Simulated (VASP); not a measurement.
Here is a VASP 6.6.1 calculation.

The input POSCAR:

```
MgSe
1.0
    0.0000000000      2.7255000000      2.7255000000
    2.7255000000      0.0000000000      2.7255000000
    2.7255000000      2.7255000000      0.0000000000
Se Mg
1 1
Direct
    0.5000000000      0.5000000000      0.5000000000
    0.0000000000      0.0000000000      0.0000000000
```

File INCAR.step1:

```
ALGO     = Normal         # electronic algorithm
EDIFF    = 1E-8           # SCF threshold, eV
ENCUT    = 520            # plane-wave cutoff, eV
GGA      = PE             # functional
ISIF     = 2              # what is computed and relaxed
ISMEAR   = 0              # smearing method
KPAR     = 4            
LASPH    = True           # aspherical terms in the spheres
LCHARG   = False          # write CHGCAR
LEPSILON = True           # dielectric tensor by DFPT
LREAL    = False          # projectors in reciprocal space
LWAVE    = False          # write WAVECAR
NELM     = 80             # most SCF steps
PREC     = Accurate       # precision mode
SIGMA    = 0.02           # smearing width, eV
```

Contents of KPOINTS.step1:

```
Automatic mesh
0
G
  8 8 8
  0 0 0
```

INCAR.step2

```
ALGO     = Normal         # electronic algorithm
EDIFF    = 1E-5           # SCF threshold, eV
ENCUT    = 520            # plane-wave cutoff, eV
GGA      = PE             # functional
ISIF     = 2              # what is computed and relaxed
ISMEAR   = 0              # smearing method
KPAR     = 4            
LASPH    = True           # aspherical terms in the spheres
LCHARG   = False          # write CHGCAR
LREAL    = False          # projectors in reciprocal space
LWAVE    = True           # write WAVECAR
NBANDS   = 11             # bands
NELM     = 80             # most SCF steps
PREC     = Accurate       # precision mode
SIGMA    = 0.02           # smearing width, eV
```

Contents of KPOINTS.step2:

```
k-points
0
Gamma
  6 6 6
```

File INCAR.step3:

```
AEXX     = 0.1502         # exact-exchange fraction
ALGO     = Normal         # electronic algorithm
EDIFF    = 1E-6           # SCF threshold, eV
ENCUT    = 520            # plane-wave cutoff, eV
HFRCUT   = -1           
ISIF     = 2              # what is computed and relaxed
ISMEAR   = 0              # smearing method
ISTART   = 1            
KPAR     = 4            
LASPH    = True           # aspherical terms in the spheres
LCHARG   = False          # write CHGCAR
LHFCALC  = True           # exact exchange
LMIXTAU  = True         
LREAL    = False          # projectors in reciprocal space
LWAVE    = False          # write WAVECAR
METAGGA  = R2SCAN         # meta-GGA
NBANDS   = 11             # bands
NELM     = 80             # most SCF steps
PREC     = Accurate       # precision mode
PRECFOCK = Fast         
SIGMA    = 0.02           # smearing width, eV
```

The input KPOINTS.step3:

```
k-points
0
Gamma
  6 6 6
```

The input KPOINTS_OPT:

```
path GXWKGLUWLK,UX
12
line-mode
reciprocal
 0.0000000000  0.0000000000  0.0000000000  G
 0.5000000000  0.0000000000  0.5000000000  X

 0.5000000000  0.0000000000  0.5000000000  X
 0.5000000000  0.2500000000  0.7500000000  W

 0.5000000000  0.2500000000  0.7500000000  W
 0.3750000000  0.3750000000  0.7500000000  K

 0.3750000000  0.3750000000  0.7500000000  K
 0.0000000000  0.0000000000  0.0000000000  G

 0.0000000000  0.0000000000  0.0000000000  G
 0.5000000000  0.5000000000  0.5000000000  L

 0.5000000000  0.5000000000  0.5000000000  L
 0.6250000000  0.2500000000  0.6250000000  U

 0.6250000000  0.2500000000  0.6250000000  U
 0.5000000000  0.2500000000  0.7500000000  W

 0.5000000000  0.2500000000  0.7500000000  W
 0.5000000000  0.5000000000  0.5000000000  L

 0.5000000000  0.5000000000  0.5000000000  L
 0.3750000000  0.3750000000  0.7500000000  K

 0.6250000000  0.2500000000  0.6250000000  U
 0.5000000000  0.0000000000  0.5000000000  X
```

Potentials or basis: VASP PAW PBE potentials, release 64 (Se, Mg).

Command:

```bash
$ cat potpaw_PBE.64/Se/POTCAR potpaw_PBE.64/Mg/POTCAR > POTCAR
$ cp INCAR.step1 INCAR
$ cp KPOINTS.step1 KPOINTS
$ mpirun -np 4 vasp_std > vasp.out
$ cp INCAR.step2 INCAR
$ cp KPOINTS.step2 KPOINTS
$ mpirun -np 4 vasp_std > vasp.out
$ cp INCAR.step3 INCAR
$ cp KPOINTS.step3 KPOINTS
$ mpirun -np 4 vasp_std > vasp.out
```

Problem. What does it give for the pressure?

Solution. 0.0 GPa.

Problem. What does it give for the band gap along the path?

Solution. 3.25 eV, indirect (least direct gap 4.28 eV).

Problem. Predict the band gap on the k mesh.

Solution. 3.25 eV, indirect (least direct gap 4.28 eV).

Levels at the corners of the path, in eV from the valence-band top:
```
point  band 1  band 2  band 3  band 4  band 5  band 6  band 7  band 8
    Γ  -14.07    0.00    0.00    0.00    4.28    8.94    8.94    8.94
    X  -12.48   -4.58   -1.92   -1.92    3.25    5.33   13.88   14.34
    X  -12.48   -4.58   -1.92   -1.92    3.25    5.33   13.88   14.34
    W  -12.45   -3.55   -3.55   -2.64    6.06    8.68    9.18    9.18
    W  -12.45   -3.55   -3.55   -2.64    6.06    8.68    9.18    9.18
    K  -12.49   -4.05   -3.52   -1.54    4.50    7.82   10.69   11.69
    K  -12.49   -4.05   -3.52   -1.54    4.50    7.82   10.69   11.69
    Γ  -14.07    0.00    0.00    0.00    4.28    8.94    8.94    8.94
    Γ  -14.07    0.00    0.00    0.00    4.28    8.94    8.94    8.94
    L  -12.84   -5.27   -0.64   -0.64    5.32    7.62    7.62   10.66
    L  -12.84   -5.27   -0.64   -0.64    5.32    7.62    7.62   10.66
    U  -12.49   -4.05   -3.52   -1.54    4.50    7.82   10.69   11.69
    U  -12.49   -4.05   -3.52   -1.54    4.50    7.82   10.69   11.69
    W  -12.45   -3.55   -3.55   -2.64    6.06    8.68    9.18    9.18
    W  -12.45   -3.55   -3.55   -2.64    6.06    8.68    9.18    9.18
    L  -12.84   -5.27   -0.64   -0.64    5.32    7.62    7.62   10.66
    L  -12.84   -5.27   -0.64   -0.64    5.32    7.62    7.62   10.66
    K  -12.49   -4.05   -3.52   -1.54    4.50    7.82   10.69   11.69
    U  -12.49   -4.05   -3.52   -1.54    4.50    7.82   10.69   11.69
    X  -12.48   -4.58   -1.92   -1.92    3.25    5.33   13.88   14.34
```

Caveat: the PAW data sets were made with another functional, which shifts forces and pressure a little.

Run time: the r2SCAN-EpsX band structure behind this (2 atoms in its input) took 4.2 min of wall time on 4 MPI ranks of Intel Xeon 6975P-C (Granite Rapids). The host was shared with other jobs.
